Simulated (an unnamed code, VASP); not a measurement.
## GaSn31O64 in two plane-wave programs

Wanted: the spread between two codes on one cell, functional and k mesh. The cell is taken from a series of runs on this material, whose earlier steps may have relaxed, scaled, displaced or heated it; both programs get it as it stands.

Method: plane waves, with VASP 6.6.1 beside it; HSE06, in the unnamed code.

### Step 1. Set-up

The cell holds 96 atoms: 31 Sn, 64 O and 1 Ga. Cell: a = 11.498 Å, b = 11.498 Å, c = 13.485 Å, α = 54.1°, β = 54.1°, γ = 71.8°. It derives from SnO2 (SnO2 (P4_2/mnm)). Nearest the centre at fractional (0.500, 0.500, 0.347): O86 at 0.06 Å, Sn2 at 2.16 Å, Sn25 at 2.16 Å, Ga96 at 2.26 Å, O84 at 2.59 Å, O82 at 2.87 Å, O43 at 2.87 Å, O80 at 2.87 Å.

### Step 2. The unnamed code: single point, HSE06

The unnamed code runs on its PAW soft_1 files.

A single point takes one fixed geometry, so differences don't come from the geometry; what else differs is listed under the comparison.

input.yaml reads:

```yaml
crystal:
  checkpoint: "../q0_M1_trap.hrelax.run"
  host: checkpoint
basis:
  ecutwfc: 420
  xc_grid: 2
hamiltonian:
  xc: hse06
  pseudopotentials: { kind: paw, paw: { folder: soft_1 } }
kpoints:
  mp_grid: { grid: [1, 1, 1] }
magnetization:
  spin_polarized: true
  initial_magnetization: 1
  spin_locking: { lock_magnetization: hard }
scf:
  occupations: { method: fixed }
  max_iter: 80
output:
  forces: true
  charged_corrections:
    epsilon: [4.6, 4.6, 4.91]
    static_epsilon: [13.48, 13.48, 10.42]
    defect_position: [0.5, 0.5, 0.346864]
  eigenvalues: true
  eigenstates: { localisation: true }
  efg: {}
checkpoint:
  read: "../q0_M1_trap.hrelax.run"
  write: "../q0_M1_trap.hyb.run"
  compress: false
  write_wavefunctions: true
  write_every: 100000
```

Command:

```console
> dft run input.yaml --threads 32 --pin off --max-ram 84787MiB --backend cuda --events-out ev --progress --plain --runs-dir out --max-vram 78GiB
```

Numbers of over 12 decimals in the logs are rounded to 6 here.

What it wrote:

```text
crystal.checkpoint: the structure is that of <dir>, a `relax` run, at its step 7: its result, under hse06 at a charge of 0 e; 96 atoms read, 1 with a starting moment; crystal.structure_sha256 for this input is
exact exchange: scf.exx.singularity resolves to wigner_seitz, which cuts the screened interaction at the faces of the exchange supercell's Wigner-Seitz cell, so that each pair interacts once, at the shortest of its separations (the periodic images that this leaves out come, for a point-like exchange hole, to about 0.002 eV on a filled level). The cut falls within the interaction's reach, and what an exchange supercel
Sn: output.efg is read without spin–orbit coupling, which moves field gradients at and beside such atoms by some per cent and up to a factor of two; PAW files take it under magnetization.noncollinear and magnetization.spin_orbit
Engine: dft, aarch64-unknown-linux-gnu
Pseudopotentials: kind: paw
Pseudopotential: Sn, paw, valence charge 14, recommended cutoff 420 eV (normal), soft_1/Sn.paw
Pseudopotential: O, paw, valence charge 6, recommended cutoff 420 eV (normal), soft_1/O.paw
Pseudopotential: Ga, paw, valence charge 13, recommended cutoff 420 eV (normal), soft_1/Ga.paw
Functional definition: HSE06
  parameter a = 0.25
  parameter omega = 0.11/bohr
  exchange = pbe_x - a*pbe_x_sr(omega) + a*exact_x_sr(omega)
  correlation = pbe_c
davidson cushion auto → on  (no smearing: the cushion is to keep the highest requested band from converging to the state above it; pin scf.eigensolver.cushion to override)
device memory: the entry about to start is reckoned to put 8.1 GiB on a device that reports 174.4 GiB free (of which the cap on the GPU budget leaves the run 78.0 GiB)
GPU FFT provider: cuFFT
GPU libraries: cuBLAS 13.8.1, cuFFT 12.4.0, cuSOLVER 12.3.2
GPU matrix products: emulated (plane waves: as basis.precision tells), large ones in fixed point in workspaces of 1.00 GiB
Crystal: 96 atoms, lattice volume = 1168.209 Å³
Basis set: ecut = 420 eV, 22821 PW (Γ), exchange–correlation on 160×160×192 points (8 copies of the dense FFT grid, shifted against one another)
Bands: 512, of which v1, the nominal top of the filled ones, is band 416 counted from 1 (415 counted from 0)
Symmetry: 1 space group operations
Space group: P1 (ITA 1), of the structure as read, at distance tolerance 1.1e-4 Å
Magnetic group: BNS 1.1 (UNI 1), of the structure as read, at distance tolerance 1.1e-4 Å
k-points: 1
Non-local potential: Sn, projectors of the file, l = 0: 2, l = 1: 2, l = 2: 2, l = 3: 1
Non-local potential: O, projectors of the file, l = 0: 2, l = 1: 2, l = 2: 1
Non-local potential: Ga, projectors of the file, l = 0: 2, l = 1: 2, l = 2: 3, l = 3: 1
PAW form: soft (Blöchl's): semilocal exchange-correlation on the pseudo side does not see the compensation charge
PAW frozen core: Sn, regenerated for the run's functional, and the local potential with it (the file was generated under x = pbe(κ = 0.804, μ = 0.219515), c = pbe(β = 0.066725))
PAW frozen core: O, regenerated for the run's functional, and the local potential with it (the file was generated under x = pbe(κ = 0.804, μ = 0.219515), c = pbe(β = 0.066725))
PAW frozen core: Ga, regenerated for the run's functional, and the local potential with it (the file was generated under x = pbe(κ = 0.804, μ = 0.219515), c = pbe(β = 0.066725))
PAW one-centre angular grid: Sn, 590 points (default); XC on 64 Gauss nodes
PAW one-centre angular grid: O, 110 points (default); XC on 96 Gauss nodes
PAW one-centre angular grid: Ga, 590 points (default); XC on 64 Gauss nodes
Initial density: read from a saved state, or passed on in memory by an earlier SCF of this step, an earlier step, the calling program or the single point that the run made first
Stability of the state it starts from, as read at its close in the collinear treatment: not read, because the functional holds exact exchange (a hybrid, or Hartree-Fock), whose exchange loop this test does not read (fock_operator); its run was given moments
Starting moments: Σ|m| = 1 μB on 1 of 96 sites; this step starts from the density that it was given
Initial wavefunctions: those read from a saved state, or passed on in memory by an earlier step or the calling program
GPU buffer pool allocated for 614400 grid points (all kernels)
GPU transforms: local potential and band sums: pruned to the plane-wave sphere, on 80×80×90
Functional: x = pbe(κ = 0.804, μ = 0.219515) + 0.25 (exact − pbe) at short range (hse, ω = 0.207870 Å⁻¹), c = pbe(β = 0.066725); HSE06 as pw.x's `hse` composes it (authors' and Libxc's form: `xc: wpbeh`)
Exchange kernel: α = 0.2500, screened, ω = 0.2079 Å⁻¹, Wigner–Seitz truncation, v(0) = 942.5566 eV·Å³, q-mesh 1×1×1, nearest image of the exchange supercell L = 11.50 Å, pair-density grid 45×45×48, without the augmentation charges, whose exchange is taken in its separable form (sized by the pseudopotential files, 64×64×64 at the most), smooth part of the exact exchange by density-matrix convolution of real orbitals (
Frozen-core exchange: fock
iter 1 solved again at ethr=1.00e-12 eV; its pass at ethr=1.00e-1 eV (dr2=6.68e-10 eV) is discarded
SCF iter   1: F=—  HF=-226963.164237 eV  |Δ(HF+E_count)|=         —  Δρ=2.98e-7 (↑2.34e-7 ↓2.98e-7)  dr2=6.62e-10  dr2_m=3.76e-10  M=1.000 μB ∫|m|=1.149 μB sched 1.00e-12)  Hψ=5105  reapply=2
preconditioner: auto → none  [insulator: Δε(μ)=1.670 eV  Ē_g=22.161 eV  n_scr=352 (ndim 8)  ℏωp=31.3 eV  f_vac=0.037]
SCF iter   2: F=-226963.164237 eV  HF=-226963.164237 eV  |Δ(HF+E_count)|=  1.16e-10  Δρ=2.30e-7 (↑1.64e-7 ↓2.30e-7)  dr2=2.74e-10  dr2_m=2.28e-10  M=1.000 μB ∫|m|=1.149 μB sched 1.00e-12)  Hψ=2427
SCF 1 converged in 2 iterations: F = -226963.164237 eV  dr2 = 2.74e-10
  greatest PAW one-centre occupation: 0.997 electrons in one spin orbital (limit 2), on the Ga atom at site 86 (counted from 0), in its partial waves of l = 2
hybrid outer 1: dexx = +3.183e-11 eV, tail = 1.28e-9 eV
GPU FFT provider: cuFFT
GPU libraries: cuBLAS 13.8.1, cuFFT 12.4.0, cuSOLVER 12.3.2
GPU matrix products: emulated (plane waves: as basis.precision tells), large ones in fixed point in workspaces of 1.00 GiB
Initial density: handed on by an earlier stage of this run
Initial wavefunctions: those handed on with the density
GPU buffer pool allocated for 614400 grid points (all kernels)
GPU transforms: local potential and band sums: pruned to the plane-wave sphere, on 80×80×90
Exchange kernel: α = 0.2500, screened, ω = 0.2079 Å⁻¹, Wigner–Seitz truncation, v(0) = 942.5566 eV·Å³, q-mesh 1×1×1, nearest image of the exchange supercell L = 11.50 Å, pair-density grid 45×45×48, without the augmentation charges, whose exchange is taken in its separable form (sized by the pseudopotential files, 64×64×64 at the most), smooth part of the exact exchange by density-matrix convolution of real orbitals (
Frozen-core exchange: fock
SCF iter   1: F=—  HF=-226963.164237 eV  |Δ(HF+E_count)|=         —  Δρ=2.45e-7 (↑1.64e-7 ↓2.45e-7)  dr2=2.81e-10  dr2_m=2.55e-10  M=1.000 μB ∫|m|=1.149 μB sched 1.00e-12)  Hψ=3598  reapply=2
SCF iter   2: F=—  HF=-226963.164237 eV  |Δ(HF+E_count)|=  5.82e-11  Δρ=1.87e-7 (↑1.20e-7 ↓1.87e-7)  dr2=1.37e-10  dr2_m=1.54e-10  M=1.000 μB ∫|m|=1.149 μB sched 1.00e-12)  Hψ=2393
SCF iter   3: F=-226963.164237 eV  HF=-226963.164237 eV  |Δ(HF+E_count)|=  8.73e-11  Δρ=3.41e-8 (↑2.78e-8 ↓3.41e-8)  dr2=1.80e-11  dr2_m=5.64e-12  M=1.000 μB ∫|m|=1.149 μB sched 1.00e-12)  Hψ=3631  reapply=2
SCF 2 converged in 3 iterations: F = -226963.164237 eV  dr2 = 1.80e-11
  Residual-converged pass: ⟨swp⟩=2.5  Hψ=2072  notcnv=0  max |occ|·‖R‖ = 2.0e-7 eV (tolerance 2.7e-7 eV)  dr2=1.77e-11  dr2_m=5.74e-12  dr2_onsite=1.80e-12  max |Δocc| = 0.0e0
hybrid outer 2: dexx = +7.394e-11 eV, tail = 5.16e-11 eV, Δε = 5.61e-6 eV (about 5.61e-6 eV left of the loop's levels), ΔF = 1.17e-5 eV/Å (tail 1.28e-4)
this state was not tested for a lower state beside it, because the functional holds exact exchange (a hybrid, or Hartree-Fock), whose exchange loop this test does not read (fock_operator); the stability check (scf.self_checks: high) cannot read this state: a pseudopotential is PAW: the check reads norm-conserving sets alone
hybrid SCF converged: 2 outer / 5 inner (+0 warm-up), last move |dexx| = 7.39e-11 eV, tail = 5.16e-11 eV
Magnetization: 1.0000 μB (416.0000 up, 415.0000 down)
Absolute magnetization: 1.1505 μB (∫|ρ↑−ρ↓|, with the PAW one-centre terms)
Spin contamination: 0.0053 ħ² per cell (⟨S²⟩ above its minimum at these occupations)
Per-site moments (μB) at R_I (Å): [(-3.316419802076903e-5, 0.850898), (-0.00201216, 0.835912), (-4.604428971336316e-6, 0.851076), (-2.975382280205942e-6, 0.847949), (-6.224842552692275e-6, 0.852224), (-0.000149833, 0.853990), (-6.372898532926057e-6, 0.852216), (-0.00014704, 0.853946), (3.758434753289615e-7, 
Free energy (F): -226963.164237 eV
Frozen-core exchange: fock
Harris-Foulkes:  -226963.164237 eV  (|F-HF|=5.82e-11)
Internal energy: -226963.164237 eV  (E = F + TS)
E sigma→0 (E₀):  -226963.164237 eV
Fermi energy:    7.826802 (↑ 7.826802, ↓ 7.810734) eV
--- Per-component energies (eV) ---
  E_band       = -3753.893799
  E_kinetic    = 16259.114193
  E_local      = -51656.684348  (includes V_loc(G=0)·N_el)
  E_nonlocal   = 7619.377369
  E_hartree    = 23780.994747
  E_xc         = -6818.810595
  E_vxc        = -6664.352654  (∫ρ·V_xc dr)
  E_exx        = -2443.519098  (= α·E_x^exact, valence–valence)
  E_paw        = -147421.223725  (= ΣΔE_a)
  E_vpaw       = -11986.361203  (= ΣTr[D̂ρ^β])
  E_aug_tail   = 0.061558  (compensation charges beyond the density's cutoff)
  E_ewald      = -66288.905520
  E_core_change = 6.431184  (= ΣΔE_core)
  E_smearing   = -0.000000  (= −TS)
  E_closure    = -0.000000  (closes the sum)
  Σ components = -226963.164237   (vs F -226963.164237, Δ=0.00e0)
--- Forces (eV/Å), atoms counted from 1 ---
  atom   1  Sn    -0.00346975    -0.00382646    -0.01120591
  atom   2  Sn    -0.00640664    -0.00732256    -0.01722631
  atom   3  Sn    -0.00500333     0.00070870     0.00079456
  atom   4  Sn    -0.01024318    -0.00425662     0.00182779
  atom   5  O     -0.00394257     0.00290234    -0.00242426
  atom   6  O      0.00487822    -0.00408811     0.00184488
  [... 90 more lines of this table ...]
  max |Σ_I F_I| component: 8.34e-6 eV/Å
--- PAW observables at the nuclei: V_zz in 10²¹ V/m², potentials from the cell's mean, atoms counted from 1 ---
  atom   1  Sn V_zz =    -6.918507   η = 0.6399   by run symmetry: allowed
            electrostatic potential = -8174.510714 V   contact ρ = 1309426.007201 e/Å³   contact ρ_s (e/Å³): all electrons -0.021113, valence -0.020602
  atom   2  Sn V_zz =    +9.584352   η = 0.3116   by run symmetry: allowed
            electrostatic potential = -8174.261358 V   contact ρ = 1309429.283259 e/Å³   contact ρ_s (e/Å³): all electrons -0.532668, valence -0.510429
  atom   3  Sn V_zz =    +6.759117   η = 0.8292   by run symmetry: allowed
            electrostatic potential = -8174.552838 V   contact ρ = 1309426.523537 e/Å³   contact ρ_s (e/Å³): all electrons -0.003231, valence -0.003154
  [... 186 more lines of this table ...]
--- Band table (eV) ---
  k-point 0 ↑: bands = ["-14.7514", "-14.7099", "-14.6688", "-14.5766", "-14.5271", "-14.4961", "-14.4908", "-14.4854", "-14.4510", "-14.4219", "-14.4088", "-14.3958", "-14.3803", "-14.3785", "-14.360
  k-point 0 ↓: bands = ["-14.7131", "-14.6918", "-14.6661", "-14.5763", "-14.4984", "-14.4960", "-14.4859", "-14.4801", "-14.4493", "-14.4221", "-14.4079", "-14.3946", "-14.3800", "-14.3774", "-14.359
```

Elapsed: 21 s, on 1 × NVIDIA GB200 (shared by up to 2 runs) with 32 threads of Arm Neoverse V2, shared host; peak memory 2.8 GiB.

Reading the cycles: dr2 is the Hartree energy of the density residual (eV), the measure of convergence; HF is the Harris–Foulkes estimate of the energy, which meets the free energy F at convergence.

### Step 3. VASP: single point, HSE06

The same cell, functional and mesh now go to VASP, with its own data sets.

Lines of VASP's logs that name or quote its potential files are left out.

The run reads the wave functions of an earlier VASP run, which isn't shown here.

INCAR reads:

```
SYSTEM = GaSn31O64
PREC = Accurate
ENCUT = 520
EDIFF = 1E-06
NELM = 100
ISMEAR = 0
SIGMA = 0.01
LREAL = Auto
ALGO = Normal
LHFCALC = .TRUE.
AEXX = 0.25
GGA = PE
HFSCREEN = 0.208
LASPH = .TRUE.
NBANDS = 482
ISPIN = 2
MAGMOM = -0 -0 -0 -0 -0 -0 -0 -0 -0 -0 0 -0 -0 -0 0 -0 -0 -0 0 -0 -0 -0 0 -0 -0 -0 -0 -0 -0 -0 -0 -0 -0 -0 -0 0 0 0 0 -0 0.02 -0 0.02 0 0 -0 -0 0 0 0.01 0.01 0 0 0 0 -0 -0 0 0 0 -0 0 -0 0.01 0.01 0 0 0 0 0 0 0 0 -0 -0 0 -0 0 -0 0.02 -0 0.02 -0 -0 0 0.81 -0 -0 -0 -0 -0 0 0 0 0 -0
PRECFOCK = Fast
LORBIT = 11
LWAVE = .FALSE.
LCHARG = .FALSE.
ISIF = 2
NUPDOWN = 1
```

POSCAR reads:

```
GaSn31O64
1.0
    0.0000000000      9.5356236445      6.4238053132
    9.5356236445      0.0000000000      6.4238053132
    9.5356236445      9.5356236445      0.0000000000
Sn O Ga
31 64 1
Direct
    0.1250600000      0.1256100000      0.1234200000
    0.3705200000      0.3710200000      0.3739800000
[... 2 atom lines left out ...]
    0.1236300000      0.1241800000      0.6260700000
[... 2 atom lines left out ...]
    0.2545900000      0.2549900000      0.7442000000
[... 1 atom line left out ...]
    0.3763800000      0.8718000000      0.3760000000
    0.9997500000      0.5007800000      0.0000000000
    0.2484700000      0.7514200000      0.2498200000
    0.1281600000      0.6235300000      0.6242200000
[... 1 atom line left out ...]
    0.9995300000      0.4997700000      0.5006100000
[... 2 atom lines left out ...]
    0.8712200000      0.3769500000      0.3759400000
    0.5001600000      0.0003600000      0.0000200000
    0.7509700000      0.2489600000      0.2497900000
    0.6229500000      0.1287100000      0.6242900000
[... 1 atom line left out ...]
    0.4991700000      0.0001000000      0.5006500000
[... 1 atom line left out ...]
    0.6289700000      0.6295100000      0.1152700000
[... 1 atom line left out ...]
    0.4997300000      0.5002800000      0.9990500000
    0.7449700000      0.7454000000      0.2537500000
[... 1 atom line left out ...]
    0.8757900000      0.8763800000      0.8739300000
[... 4 atom lines left out ...]
    0.4710900000      0.2784700000      0.1262000000
[... 1 atom line left out ...]
    0.2470900000      0.2476000000      0.4038500000
[... 3 atom lines left out ...]
    0.2851800000      0.4753300000      0.6193500000
[... 1 atom line left out ...]
    0.4747500000      0.2856900000      0.6194300000
[... 3 atom lines left out ...]
    0.2501900000      0.2507100000      0.5942900000
[... 2 atom lines left out ...]
    0.2239600000      0.5284800000      0.3747800000
    0.4714500000      0.7759000000      0.1273900000
    0.9982500000      0.5007100000      0.1539400000
    0.2487500000      0.7511800000      0.4024400000
[... 1 atom line left out ...]
    0.2494800000      0.7504700000      0.0967200000
[... 4 atom lines left out ...]
    0.0009800000      0.4999600000      0.6529600000
[... 2 atom lines left out ...]
    0.2482200000      0.7517000000      0.5972400000
    0.5279900000      0.2245100000      0.3747000000
    0.7753200000      0.4719800000      0.1273400000
[... 2 atom lines left out ...]
    0.5000700000      0.9988600000      0.1539600000
    0.7505200000      0.2493400000      0.4024800000
[... 1 atom line left out ...]
    0.7500500000      0.2499100000      0.0967400000
[... 4 atom lines left out ...]
    0.4993100000      0.0015800000      0.6529700000
[... 2 atom lines left out ...]
    0.7511500000      0.2488300000      0.5972000000
    0.5245900000      0.7147300000      0.3799300000
[... 1 atom line left out ...]
    0.7141300000      0.5251500000      0.3799400000
[... 1 atom line left out ...]
    0.4996600000      0.5002700000      0.1548800000
[... 1 atom line left out ...]
    0.4995800000      0.5000500000      0.3513900000
    0.7492000000      0.7496500000      0.0952500000
[... 2 atom lines left out ...]
    0.7214900000      0.5288300000      0.8758400000
[... 1 atom line left out ...]
    0.4997100000      0.5002100000      0.6553500000
    0.7524400000      0.7529700000      0.8984200000
[... 2 atom lines left out ...]
    0.4995900000      0.5005400000      0.5140200000
```

KPOINTS reads:

```
Automatic mesh
0
Gamma
1 1 1
0 0 0
```

PAW data sets: Sn_d, O and Ga_d (PBE family, release 64).

Command:

```console
> export OMP_NUM_THREADS=4
> mpirun -np 1 vasp_gam
```

What it wrote:

```text
[banner, memory and clock lines left out]
running    1 mpi-ranks, on    1 nodes
[...]
Offloading initialized ...    1 GPUs detected
[...]
LDA part: xc-table for (Slater+PW92), standard interpolation
 found WAVECAR, reading the header
 POSCAR, INCAR and KPOINTS ok, starting setup
[...]
reading WAVECAR
 the WAVECAR file was read successfully
 initial charge from wavefunction
 entering main loop
       N       E                     dE             d eps       ncg     rms          rms(c)
DAV:   1    -0.752051010286E+03   -0.75205E+03   -0.21279E+01  2480   0.109E+01    0.739E+00
DAV:   2    -0.753204763671E+03   -0.11538E+01   -0.30739E+00  2760   0.491E+00    0.777E+00
DAV:   3    -0.754019352572E+03   -0.81459E+00   -0.34496E+00  2640   0.326E+00    0.406E+00
DAV:   4    -0.754014978224E+03    0.43743E-02   -0.13100E+00  2816   0.281E+00    0.265E+00
[...]
DAV:  14    -0.753987323174E+03    0.22238E-05   -0.25580E-05  2544   0.164E-02    0.205E-02
DAV:  15    -0.753987322481E+03    0.69285E-06   -0.13251E-05  2456   0.124E-02    0.135E-02
DAV:  16    -0.753987322725E+03   -0.24414E-06   -0.78103E-06  2368   0.832E-03
   1 F= -.75398732E+03 E0= -.75398732E+03  d E =-.397684E-27  mag=     0.9994
```

Hardware: 1 × NVIDIA H100 80GB HBM3 (shared with other runs) with 1 MPI rank × 4 threads of AMD EPYC 7R13 (Zen 3), shared host.

OUTCAR, selected parts (step 3):

```text
  FREE ENERGIE OF THE ION-ELECTRON SYSTEM (eV)
  ---------------------------------------------------
  free  energy   TOTEN  =      -753.9873227254 eV

  energy  without entropy=     -753.9873227254  energy(sigma->0) =     -753.98732273

 magnetization (x)
# of ion       s       p       d       tot
------------------------------------------
    1       -0.000   0.000  -0.000  -0.000
    2       -0.003  -0.007  -0.002  -0.012
    3       -0.000   0.000  -0.000  -0.000
    4       -0.000  -0.000  -0.000  -0.000
    5       -0.000  -0.000  -0.000  -0.000
    6       -0.000  -0.000  -0.000  -0.000
    7       -0.000  -0.000  -0.000  -0.000
    8       -0.000  -0.000  -0.000  -0.001
    9       -0.000  -0.000  -0.000  -0.000
   10       -0.000  -0.000   0.000  -0.001
   11       -0.000  -0.000   0.000  -0.000
   12       -0.000  -0.000  -0.000  -0.001
   13       -0.000  -0.000   0.000  -0.001
[...]
--------------------------------------------------
tot          0.003   0.816  -0.006   0.813
```

The k-mesh is coarse for exact exchange; levels may shift by about 0.1 eV on a finer one.

### Step 4. Side by side

Known differences besides the potentials themselves: exact exchange at q = 0 is treated differently, which shows on coarse meshes; VASP keeps PBE cores, the unnamed code makes them for the functional; fixed occupations in the unnamed code, narrow Gaussian smearing in VASP; the cutoff is 420 eV in the unnamed code and 520 eV in VASP (PREC = Accurate, projectors in real space); VASP takes a coarser grid for exact exchange (PRECFOCK = Fast); site moments are counted in spheres of each program's own size. Total energies have different zeros and are not compared.

Both answers:

```
                             quantity  unnamed  VASP  difference
total moment, fixed by the input (μB)    1.00  1.00        0.00
                   moment on O86 (μB)    0.81  0.72       +0.09
```

The largest component of a force difference here is 29 meV/Å.

### Step 5. What came out

| Property | Result |
| --- | --- |
| r.m.s. force difference (single point, HSE06) | 12 meV/Å |

In words: The r.m.s. force difference is 12 meV/Å (single point, HSE06), at about the 12 meV/Å picked in this series as the mark of a large difference. What causes the difference of the single point, HSE06 pair stays open here. Such differences can come from data sets, numerical settings and the points named under the comparisons, not from the functional's error against experiment.

[Lines on the potential files, build, host, timing and source positions are cut from VASP's logs without a mark.]

[Logs are printed without paths, hosts, clocks, repeated set-up lines and the standing remarks that a program may print on its own settings, such as how far it seeks lower states.]

[Hosts, paths, dates, database ids (printed as entryN), source tags and the programs' standing remarks are cut or masked in the printed files.]

[VASP runs that did not converge can be left out without a line of their own.]
